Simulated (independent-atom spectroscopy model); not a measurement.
# Neutron scattering length density of SrSi₂

Material: SrSi₂, density 3.506 g/cm³ (from a cell in the Crystallography Open Database). Computed from tabulated neutron scattering lengths and cross sections; absorption goes as the wavelength, and magnetic scattering is left out.

Wavelength 0.5 Å.

| Property | Result |
| --- | --- |
| Scattering length density | 2.25 × 10⁻⁶ Å⁻² |
| Critical q | 0.0106 Å⁻¹ |
| Absorption coefficient | 0.00662 cm⁻¹ |
| Incoherent coefficient | 0.000998 cm⁻¹ |
| N × coherent cross section (no crystal structure) | 0.154 cm⁻¹ |
| 1/e length, absorption and incoherent | 1310 mm |
| X-ray scattering length density at Cu Kα (rₑNΣf₁, Henke) | 27.4 × 10⁻⁶ Å⁻² |
